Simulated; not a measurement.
# TaSe2: the equilibrium cell, part 3 of 3

The task: find the equilibrium cell of TaSe2, and whether it has a gap.

DFT PBE+D3(BJ), scalar-relativistic, plane waves, PAW.

**4. Second relaxation**

File input.yaml:

```yaml
crystal:
  lattice:
    - [3.4232751976, 0.0, 0.0]
    - [-1.7116375988, 2.9646432853, 0.0]
    - [0.0, 0.0, 12.6990739486]
  atoms:
    - { symbol: Ta, position: [0.3333333333, 0.6666666667, 0.25] }
    - { symbol: Ta, position: [0.6666666667, 0.3333333333, 0.75] }
    - { symbol: Se, position: [0.3333333333, 0.6666666667, 0.8823535848] }
    - { symbol: Se, position: [0.6666666667, 0.3333333333, 0.1176464152] }
    - { symbol: Se, position: [0.6666666667, 0.3333333333, 0.3823535848] }
    - { symbol: Se, position: [0.3333333333, 0.6666666667, 0.6176464152] }
basis:
  ecutwfc: 420
kpoints:
  mp_grid: { grid: [12, 12, 4] }
hamiltonian:
  xc: pbe
  dispersion: d3bj
scf:
  occupations: { method: gaussian, width: 0.1 }
output:
  forces: true
  stress: true
  eigenvalues: true
  write_density: true
  write_potential: true
  elf: true
  volumetric_format: npy
relax:
  adjacent_minimum: "off"
  f_tol: 0.005
  max_steps: 80
  cell: { stress_tol: 0.05 }
```

Command:

```sh
dft run input.yaml --threads 8 --pin off --max-ram 22528MiB --backend cpu --events-out ev --progress --plain --runs-dir out
```

Output:

```text
Warning: RAYON_NUM_THREADS=8 ignored (pool sized by the plan → 8); use --threads N
Engine: dft, x86_64-unknown-linux-gnu
Pseudopotentials: kind: paw
Pseudopotential: Ta, paw, valence charge 13, recommended cutoff 420 eV (normal), Ta.paw
Pseudopotential: Se, paw, valence charge 16, recommended cutoff 420 eV (normal), Se.paw
Functional definition: PBE
  parameter kappa = 0.804
  parameter beta = 0.06672455060314922
  exchange = pbe_x(kappa = kappa, mu = beta*pi^2/3)
  correlation = pbe_c(beta = beta)
Crystal: 6 atoms, lattice volume = 128.880 Å³
Basis set: ecut = 420 eV, 2515 PW (Γ), exchange–correlation on 48×48×180 points (8 copies of the dense FFT grid, shifted against one another)
Bands: 54, of which v1, the nominal top of the filled ones, is band 45 counted from 1 (44 counted from 0)
Symmetry: 24 space group operations
Space group: P63/mmc (ITA 194), of the structure as read, at distance tolerance 5.1e-5 Å
k-points: 57 of 576
Non-local potential: Ta, projectors of the file, l = 0: 3, l = 1: 2, l = 2: 2, l = 3: 1
Non-local potential: Se, projectors of the file, l = 0: 2, l = 1: 2, l = 2: 3, l = 3: 1
PAW form: soft (Blöchl's): semilocal exchange-correlation on the pseudo side does not see the compensation charge
PAW one-centre angular grid: Ta, 590 points (default); XC on 64 Gauss nodes
PAW one-centre angular grid: Se, 590 points (default); XC on 64 Gauss nodes
Initial density: superposition of atomic densities (neutral atoms: chi_scale 0, normalization atom), corrected by the library's trained network
Initial wavefunctions: pseudopotential atomic-orbital guess
Functional: x = pbe(κ = 0.804, μ = 0.2195149727645171), c = pbe(β = 0.06672455060314922)
SCF iter   1: F=—  HF=-41748.314764 eV  |F-HF|=—  |Δ(HF+E_count)|=         —  Δρ=4.47e-3  dr2=5.21e-2  ethr=1.77e-3  ⟨swp⟩=5.4  Hψ=11361  notcnv=0  defer=28
preconditioner: auto → LDOS  [metal: Δε(μ)=0.004 eV  Ē_g=8.434 eV  σ=0.100 eV  W_gap=0.02  n_scr=40 (ndim 8)  ℏωp=19.1 eV  f_vac=0.037  D(μ)=5.51/eV (n_scr^D=52)  β→1.0]
SCF iter   2: F=—  HF=-41748.319929 eV  |F-HF|=—  |Δ(HF+E_count)|=   5.16e-3  Δρ=1.55e-3  dr2=2.60e-3  ethr=5.79e-5  ⟨swp⟩=2.0  Hψ=4330  notcnv=0  defer=118
SCF iter   3: F=—  HF=-41748.319969 eV  |F-HF|=—  |Δ(HF+E_count)|=   4.05e-5  Δρ=6.96e-4  dr2=2.10e-3  ethr=2.89e-6  ⟨swp⟩=2.0  Hψ=5398  notcnv=0  defer=118
SCF iter   4: F=—  HF=-41748.319679 eV  |F-HF|=—  |Δ(HF+E_count)|=   2.90e-4  Δρ=1.85e-4  dr2=5.29e-5  ethr=2.33e-6  ⟨swp⟩=2.0  Hψ=3666  notcnv=0  defer=118
SCF iter   5: F=—  HF=-41748.319684 eV  |F-HF|=—  |Δ(HF+E_count)|=   5.24e-6  Δρ=5.38e-5  dr2=3.60e-6  ethr=5.88e-8  ⟨swp⟩=2.0  Hψ=5348  notcnv=0  defer=118
SCF iter   6: F=—  HF=-41748.319684 eV  |F-HF|=—  |Δ(HF+E_count)|=   6.70e-9  Δρ=1.81e-5  dr2=3.35e-7  ethr=4.00e-9  ⟨swp⟩=2.0  Hψ=5394  notcnv=0  defer=118
SCF iter   7: F=-41748.319684 eV  HF=-41748.319684 eV  |F-HF|=1.74e-8  |Δ(HF+E_count)|=   1.35e-7  Δρ=7.48e-6  dr2=5.19e-8  ethr=1.11e-10  ⟨swp⟩=13.5  Hψ=23086  notcnv=0
SCF 1 converged in 7 iterations: F = -41748.319684 eV  dr2 = 5.19e-8
  Residual-converged pass: ⟨swp⟩=1.0  Hψ=3306  notcnv=0  max |occ|·‖R‖ = 6.9e-9 eV (tolerance 1.0e-8 eV)  dr2=5.19e-8  dr2_onsite=3.29e-9  max |Δocc| = 2.4e-11
relax step   1: F+E_penalty+E_count = -41748.31968422 eV  Δ(F+E_penalty+E_count) = +0.000e0 eV  max|allowed force component| = 2.987e-3 eV/Å  Δτ_max = 0.0000 Å  P = +0.004 GPa  Ω = 128.880 Å³  (7 SCF iters, dr2 threshold 1.00e-7 eV, accepted)
Initial density: handed on by an earlier stage of this run
Initial wavefunctions: pseudopotential atomic-orbital guess (no wavefunctions were taken with the density)
iter 1 solved again at ethr=1.51e-8 eV; its pass at ethr=3.10e-3 eV (dr2=1.36e-5 eV) is discarded
SCF iter   1: F=—  HF=-41748.319681 eV  |F-HF|=—  |Δ(HF+E_count)|=         —  Δρ=7.43e-6  dr2=4.83e-8  ethr=1.51e-8  ⟨swp⟩=3.7  Hψ=20374  notcnv=0
preconditioner: auto → LDOS  [metal: Δε(μ)=0.009 eV  Ē_g=8.397 eV  σ=0.100 eV  W_gap=0.05  n_scr=40 (ndim 8)  ℏωp=19.1 eV  f_vac=0.035  D(μ)=5.54/eV (n_scr^D=52)  β→1.0]
SCF iter   2: F=—  HF=-41748.319684 eV  |F-HF|=—  |Δ(HF+E_count)|=   2.92e-6  Δρ=3.32e-6  dr2=1.68e-8  ethr=5.36e-11  ⟨swp⟩=2.1  Hψ=5503  notcnv=0
SCF iter   3: F=—  HF=-41748.319684 eV  |F-HF|=—  |Δ(HF+E_count)|=   2.67e-9  Δρ=1.65e-6  dr2=3.02e-9  ethr=1.86e-11  ⟨swp⟩=2.0  Hψ=5533  notcnv=0
SCF iter   4: F=—  HF=-41748.319684 eV  |F-HF|=—  |Δ(HF+E_count)|=  6.55e-10  Δρ=7.56e-7  dr2=5.08e-10  ethr=3.36e-12  ⟨swp⟩=3.0  Hψ=5444  notcnv=0
SCF iter   5: F=-41748.319684 eV  HF=-41748.319684 eV  |F-HF|=2.18e-11  |Δ(HF+E_count)|=  2.47e-10  Δρ=1.69e-7  dr2=2.92e-11  ethr=1.00e-12  ⟨swp⟩=5.2  Hψ=15226  notcnv=0
SCF 2 converged in 5 iterations: F = -41748.319684 eV  dr2 = 2.92e-11
relax step   2: F+E_penalty+E_count = -41748.31968423 eV  Δ(F+E_penalty+E_count) = -1.409e-8 eV  max|allowed force component| = 2.933e-3 eV/Å  Δτ_max = 0.0000 Å  P = +0.004 GPa  Ω = 128.880 Å³  stress off target by 1.40e-2 GPa  SCF on the basis re-selected at this cell (its energy is not comparable with the rows above)  (5 SCF iters)
basis re-selected at this cell: Δ(F+E_penalty+E_count) = -1.409e-8 eV, ΔP = +0.000 GPa vs the last step (what re-selecting the basis moved, of the pressure what is left beyond the Pulay correction that the steps carried, after the strain that the cell walked since its last selection, with what the two solves' SCF thresholds leave and, on support functions, any second-order correction that the steps lacked; it is no measure of the basis error at this ecutwfc). This SCF's stress stands 1.40e-2 GPa from its target on what of the cell is left free (relax.cell.stress_tol is 5.00e-2 GPa) and its largest allowed force component is 2.93e-3 eV/Å (relax.f_tol is 5.00e-3 eV/Å): within both
SCF converged after 5 iterations
Free energy (F): -41748.319684 eV
Harris-Foulkes:  -41748.319684 eV  (|F-HF|=2.18e-11)
Internal energy: -41748.291979 eV  (E = F + TS)
E sigma→0 (E₀):  -41748.305832 eV
Entropy (-TS):   -0.027705 eV (-4.618 meV/atom)
Fermi energy:    11.507957 eV
--- Per-component energies (eV) ---
  E_band       = -1710.744709
  E_kinetic    = 1209.638243
  E_local      = -10941.972321  (includes V_loc(G=0)·N_el)
  E_nonlocal   = -2354.512742
  E_hartree    = 5265.023454
  E_xc         = -856.264705
  E_vxc        = -804.207057  (∫ρ·V_xc dr)
  E_paw        = -24438.085001  (= ΣΔE_a)
  E_vpaw       = 650.264356  (= ΣTr[D̂ρ^β])
  E_aug_tail   = -0.001971  (compensation charges beyond the density's cutoff)
  E_ewald      = -9629.404242
  E_disp       = -2.712694  (pairwise vdW)
  E_smearing   = -0.027705  (= −TS)
  E_closure    = -0.000000  (closes the sum)
  Σ components = -41748.319684   (vs F -41748.319684, Δ=0.00e0)
--- Forces (eV/Å), atoms counted from 1 ---
  atom   1  Ta     0.00000000    -0.00000000     0.00000000
  atom   2  Ta     0.00000000     0.00000000     0.00000000
  atom   3  Se     0.00000000     0.00000000     0.00293298
  atom   4  Se     0.00000000    -0.00000000    -0.00293298
  atom   5  Se     0.00000000    -0.00000000     0.00293298
  atom   6  Se     0.00000000     0.00000000    -0.00293298
  max |Σ_I F_I| component: 1.16e-17 eV/Å
--- Stress (GPa, compression-positive) ---
       -0.001102       0.000000       0.000000
        0.000000      -0.001102       0.000000
        0.000000       0.000000       0.013966
  P = ⅓ Tr σ = 0.0039 GPa (0.039 kbar)
--- Band table (eV; the first three rows and the last of 57) ---
  k-point 0: bands = ["-56.4919", "-56.4919", "-35.6675", "-35.6675", "-35.6674", "-35.6674", "-35.6671", "-35.6671", "-35.6670", "-35.6670", "-35.6519", "-35.6519", "-35.6514", "-35.6514", "-35.6511", "-35.6511", "-35.6506", "-35.6506", "-35.6448", "-35.6445", "-35.6428", "-35.6425", "-23.0018", "-23.0017", "-22.9211", "-22.9211", "-22.9211", "-22.9211", "-2.8106", "-2.4770", "-1.7267", "-1.1920", "5.2754", "6.6079", "8.6737", "9.6042", "9.6042", "9.6446", "9.6446", "10.6377", "10.6377", "10.7524", "10.7524", "11.4461", "11.7919", "12.7520", "14.7000", "14.7000", "14.7641", "14.7641", "14.7876", "14.7876", "14.9976", "14.9976"]
  k-point 1: bands = ["-56.4919", "-56.4919", "-35.6675", "-35.6675", "-35.6674", "-35.6674", "-35.6671", "-35.6671", "-35.6671", "-35.6671", "-35.6518", "-35.6518", "-35.6515", "-35.6515", "-35.6510", "-35.6510", "-35.6506", "-35.6506", "-35.6447", "-35.6445", "-35.6427", "-35.6425", "-23.0018", "-23.0017", "-22.9211", "-22.9211", "-22.9211", "-22.9211", "-2.7752", "-2.5481", "-1.6279", "-1.2588", "5.4180", "6.3152", "9.0722", "9.6097", "9.6097", "9.6382", "9.6382", "10.6547", "10.6547", "10.7357", "10.7357", "10.7892", "12.2311", "12.7114", "14.7092", "14.7092", "14.7546", "14.7546", "14.8180", "14.8180", "14.9665", "14.9665"]
  k-point 2: bands = ["-56.4919", "-56.4919", "-35.6675", "-35.6675", "-35.6675", "-35.6675", "-35.6671", "-35.6671", "-35.6671", "-35.6671", "-35.6517", "-35.6517", "-35.6517", "-35.6517", "-35.6508", "-35.6508", "-35.6508", "-35.6508", "-35.6446", "-35.6446", "-35.6426", "-35.6426", "-23.0017", "-23.0017", "-22.9211", "-22.9211", "-22.9211", "-22.9211", "-2.6769", "-2.6769", "-1.4299", "-1.4299", "5.8071", "5.8071", "9.6235", "9.6235", "9.6235", "9.6235", "9.8950", "9.8950", "10.6953", "10.6953", "10.6953", "10.6953", "12.5614", "12.5614", "14.7317", "14.7317", "14.7317", "14.7317", "14.8918", "14.8918", "14.8918", "14.8918"]
  k-point 56: bands = ["-56.4816", "-56.4816", "-35.6665", "-35.6665", "-35.6658", "-35.6658", "-35.6655", "-35.6655", "-35.6655", "-35.6655", "-35.6526", "-35.6526", "-35.6517", "-35.6517", "-35.6515", "-35.6515", "-35.6514", "-35.6514", "-35.6432", "-35.6432", "-35.6411", "-35.6411", "-23.0908", "-23.0908", "-23.0624", "-23.0624", "-22.9479", "-22.9479", "-0.7642", "-0.7642", "-0.6133", "-0.6133", "6.7801", "6.7801", "6.8029", "6.8029", "7.6794", "7.6794", "7.8140", "7.8140", "8.9819", "8.9819", "9.6635", "9.6635", "12.1608", "12.1608", "13.7868", "13.7868", "15.0741", "15.0741", "15.7080", "15.7080", "16.6426", "16.6426"]
--- Relaxed structure (1 steps of the walk, 1 accepted, 1 SCFs on fresh bases) ---
  F+E_penalty+E_count = -41748.31968423 eV   max|allowed force component| = 2.933e-3 eV/Å   (the final SCF, on the basis selected at the relaxed cell)
  cell:  # Å, volume = 128.8802 Å³
    - [3.4232751976191715, 0.0, 0.0]
    - [-1.7116375988095858, 2.964643285283397, 0.0]
    - [0.0, 0.0, 12.6990739486]
  atoms:
    - { symbol: Ta, position: [0.3333333333333333, 0.6666666666666666, 0.25] }
    - { symbol: Ta, position: [0.6666666666666666, 0.3333333333333333, 0.75] }
    - { symbol: Se, position: [0.3333333333333333, 0.6666666666666666, 0.8823535848000001] }
    - { symbol: Se, position: [0.6666666666666666, 0.3333333333333333, 0.1176464152] }
    - { symbol: Se, position: [0.6666666666666666, 0.3333333333333333, 0.38235358480000003] }
    - { symbol: Se, position: [0.3333333333333333, 0.6666666666666666, 0.6176464152] }
```

It took 5.2 s on 8 threads of Intel Xeon Platinum 8375C at 2.90GHz (Ice Lake), shared host; peak memory 0.91 GiB.

Step by step:

```csv
step,E - E(step 1) (eV/cell),largest force component (eV/Å),pressure (GPa),volume (Å³)
1,0.0000,0.0030,0.00,128.88
2,0.0000,0.0029,0.00,128.88
```

Step 1 is the start. Step 2 repeats the geometry before it on a plane-wave basis chosen anew for that cell, so its energy need not be comparable with the rows above.

|  | before | after | change |
| --- | --- | --- | --- |
| a (Å) | 3.423 | 3.423 | 0.0 % |
| b (Å) | 3.423 | 3.423 | 0.0 % |
| c (Å) | 12.699 | 12.699 | 0.0 % |
| volume (Å³/atom) | 21.48 | 21.48 | 0.0 % |
| shortest distance (Å) | 2.594 | 2.594 | 0.0 % |
| space group (0.01 Å) | P6_3/mmc | P6_3/mmc | same |

The run keeps the 24 symmetry operations of the start, so it could not have lowered the symmetry.

Density in a lattice plane of the grid's cell (edges 3.42 and 12.70 Å, at 0.333 of the third edge), which holds Ta and Se.

Values in e/Å³, 12 rows by 6 columns:
```
 0.25  0.38  0.25  0.10  0.07  0.10
 0.34  0.39  0.34  0.33  0.47  0.33
 0.32  0.18  0.32  3.67  3.05  3.66
 0.34  0.39  0.34  0.33  0.47  0.33
 0.25  0.38  0.25  0.10  0.07  0.10
 0.05  0.04  0.05  0.08  0.10  0.08
 0.25  0.08  0.25  1.58 10.53  1.57
 0.34  0.18  0.34  0.96  3.25  0.96
 0.32  0.58  0.32  0.21  0.21  0.21
 0.34  0.18  0.34  0.96  3.25  0.96
 0.25  0.08  0.25  1.58 10.53  1.57
 0.05  0.04  0.05  0.08  0.10  0.08
```
Columns run along the first of these edges and rows up along the second, over one cell in 6 and 12 even steps from the bottom left corner. Atoms in the plane (fractional): Ta at (0.67, 0.75), Se at (0.67, 0.12), Se at (0.67, 0.38).

ELF in the same plane.

Values, 12 rows by 6 columns:
```
0.64 0.73 0.64 0.21 0.07 0.21
0.59 0.67 0.59 0.19 0.19 0.19
0.13 0.32 0.13 0.74 0.00 0.74
0.59 0.67 0.59 0.19 0.19 0.19
0.64 0.73 0.64 0.21 0.07 0.21
0.05 0.07 0.05 0.20 0.45 0.20
0.64 0.09 0.64 0.80 0.58 0.80
0.59 0.16 0.59 0.74 0.58 0.74
0.14 0.29 0.13 0.20 0.19 0.20
0.59 0.16 0.59 0.74 0.58 0.74
0.64 0.09 0.64 0.80 0.58 0.80
0.05 0.07 0.05 0.20 0.45 0.20
```
Columns run along the first of these edges and rows up along the second, over one cell in 6 and 12 even steps from the bottom left corner. Atoms in the plane (fractional): Ta at (0.67, 0.75), Se at (0.67, 0.12), Se at (0.67, 0.38).

Both are smooth fields of the valence electrons: close to the nuclei they are not physical.

The highest ELF values outside the cores: 0.88 beside Se, off the lines to its neighbours, 0.9 Å from Se; 0.80 on the Se–Ta line, 0.9 Å from Se.

**5. Outcome**

What follows sums up all 3 parts. Changes of volume or cell count from the first structure of part 1.

```
                      quantity                                                                        value
                  relaxed cell  a = 3.423 Å, b = 3.423 Å, c = 12.699 Å, α = 90.00°, β = 90.00°, γ = 120.00°
          space group (0.01 Å)                                                           P6_3/mmc (No. 194)
                        volume                                                                21.48 Å³/atom
energy, smearing taken to zero                                                           -6958.0510 eV/atom
               gap on the mesh                                                                 none (metal)
            remaining pressure                                                                     0.00 GPa
```

In words: The relaxed volume is 8.1 % smaller than at the start. The shape changed too: the edges of the input's cell moved by -1.5, -1.5, -5.4 %. A measured lattice constant c of TaSe2 is 12.7 Å (300 K; quoted in “Doping effects on charge density instability in non-centrosymmetric PbxTaSe2”, 2015, arxiv:1505.00748); the calculated 12.699 Å misses it by 0.0 %. That is the cell relaxed with PBE+D3(BJ), without thermal expansion or zero-point motion. It is a metal on this mesh. The runs treat Ta without spin-orbit coupling.
